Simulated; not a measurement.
# CsGeBr₃ on a mismatched substrate

These are results of DFT PBE, scalar-relativistic, plane waves, PAW, not measurements. Run with 420 eV cutoff, 6×6×6 k-mesh, Gaussian smearing of 0.02 eV, no spin polarisation.

The relaxed crystal:

```yaml
crystal:
  lattice:
    - [5.60759, 0.00000, 0.00000]
    - [0.00000, 5.60759, 0.00000]
    - [0.00000, 0.00000, 5.60759]
  atoms:
    - { symbol: Cs, position: [0.00000, 0.00000, 0.00000] }
    - { symbol: Ge, position: [0.50000, 0.50000, 0.50000] }
    - { symbol: Br, position: [0.50000, 0.50000, 0.00000] }
    - { symbol: Br, position: [0.50000, 0.00000, 0.50000] }
    - { symbol: Br, position: [0.00000, 0.50000, 0.50000] }
```

The a-b plane is strained alike in both directions, as on a substrate, while c and the atoms relax within the symmetry that the strain leaves. Stress is positive in compression; energies are free energies at the smearing used, per atom.

| strain (%) | c (Å) | σ in plane (GPa) | ΔE (meV/atom) |
| --- | --- | --- | --- |
| -3.0 | 5.6900 | 1.95 | 12.07 |
| -2.0 | 5.6623 | 1.22 | 5.22 |
| -1.0 | 5.6357 | 0.58 | 1.29 |
| +0.0 | 5.6076 | 0.02 | 0.00 |
| +1.0 | 5.5861 | -0.48 | 1.05 |
| +2.0 | 5.5629 | -0.92 | 4.19 |
| +3.0 | 5.5406 | -1.31 | 9.19 |

Get the biaxial modulus twice, from the stresses and from the energies of the innermost pair.

From stress: M = −Δσ/Δε = (0.58 − (-0.48)) / 0.020 = 53 GPa. Two in-plane directions each store σε/2, so the energy density is Mε²: M = (mean ΔE)/(V ε²) = 1.17 meV / (35.266 Å³ × 0.010²) × 0.16022 GPa Å³/meV = 53 GPa. The two agree.

How well does Mε², with M from the stresses, predict the outermost points?

10.6 meV predicted against 12.1 computed at -3.0 %; 10.6 meV predicted against 9.2 computed at +3.0 %. Compression costs more than stretching, the usual sign of bonds that stiffen as they shorten.

How does c respond, and up to what thickness can a film with 1 % or 2 % misfit stay coherent on a thick substrate?

c answers with ε_c = −0.44 ε. In an isotropic solid that ratio is 2ν/(1 − ν), so ν = r/(2 + r) = 0.18. A film of thickness h stores Mε²h per area, 5.3 mJ/m² per nm at 1 %. The Matthews–Blakeslee balance for pure edge misfit dislocations, h = b/(8πf(1 + ν)) × (ln(h/b) + 1), with b taken as the in-plane vector a = 5.61 Å, solved by iteration, gives 6.5 nm at f = 1 % and 2.3 nm at 2 %. This is an isotropic estimate in which the moduli cancel; the real Burgers vector, glide system, anisotropy and slow kinetics can shift it by a factor of a few, mostly upward.

Symmetry holds off the tilts and polar distortions that many cubic perovskites undergo.

Timing: 14 of the runs behind this (inputs of 5 atoms) needed 6.7 to 59 s of wall time each (median 31 s), on one thread of Arm Neoverse V2. For example: PBE single point, 6.7 s; PBE cell relaxation (6 runs), 50 to 59 s each. Launch command: `dft run input.yaml --threads 1 --pin off --max-ram 2560MiB --backend cpu --events-out ev --progress --plain --runs-dir out`. The times give a sense of scale, and aren't a controlled comparison. The hosts were shared, so the times are rough. The program was a development build.
